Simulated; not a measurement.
Crystal: LuF3.

```
Lu F
1.0
     3.81589    0.00000    0.00000
    -1.90794    3.30465    0.00000
     0.00000    0.00000    4.20719
Lu F
1 3
Direct
  0.00000 0.00000 0.50000
  0.00000 0.00000 0.00000
  0.66667 0.33333 0.39001
  0.33333 0.66667 0.60999
```

The cell comes from a database or a generator and needn't be the stable form of this composition.

- Program: an electronic-structure code
- Task: single point
- Functional: PBE
- Potentials or basis: built-in PAW
- Cutoff: 420 eV (not typed: the program's choice for these potentials)
- k mesh: 8 × 8 × 6
- Occupations: fermi-dirac, width 0.05 eV
- Spin: no spin polarisation

On this cell: pressure 9.9 GPa; largest force 0.256 eV/Å; band gap on the k mesh 6.81 eV, indirect (least direct gap 6.96 eV).

The same run follows on a disturbed copy (atoms moved at random, drawn with an rms of 0.05 Å):

```
CELL_PARAMETERS angstrom
3.81589 0.00000 0.00000
-1.90794 3.30465 0.00000
0.00000 0.00000 4.20719
ATOMIC_POSITIONS crystal
Lu 0.00053 0.99456 0.49280
F 0.99664 0.99741 0.99749
F 0.66528 0.32205 0.38490
F 0.33203 0.67425 0.61416
```

Question: What changes?

Answer: The energy moves by +4.0 meV/atom; pressure 9.6 GPa; largest force 0.629 eV/Å; band gap on the k mesh 6.80 eV, indirect (least direct gap 6.95 eV).

Forces in eV/Å, atoms in the order of the input:
```
Lu  -0.101  0.062  0.317
F    0.000  0.010 -0.209
F   -0.219  0.447 -0.260
F    0.320 -0.520  0.153
```

Stress tensor (GPa, compression positive):
```
 9.38 -0.16  0.61
-0.16  9.04 -1.11
 0.61 -1.11 10.27
```

Caveats: spin-orbit coupling is left out, which moves the levels of the heavy elements.

A k mesh can miss the band edges.

Of two timed runs behind this (PBE single point; inputs of 4 atoms), the shorter needed 5.9 s of wall time and the longer 39 s, on 2 threads of Arm Neoverse N1. Launch command: `dft run input.yaml --threads 2 --pin off --max-ram 5120MiB --backend cpu --events-out ev --progress --plain --runs-dir out`. The hosts were shared, and the program was a development build.
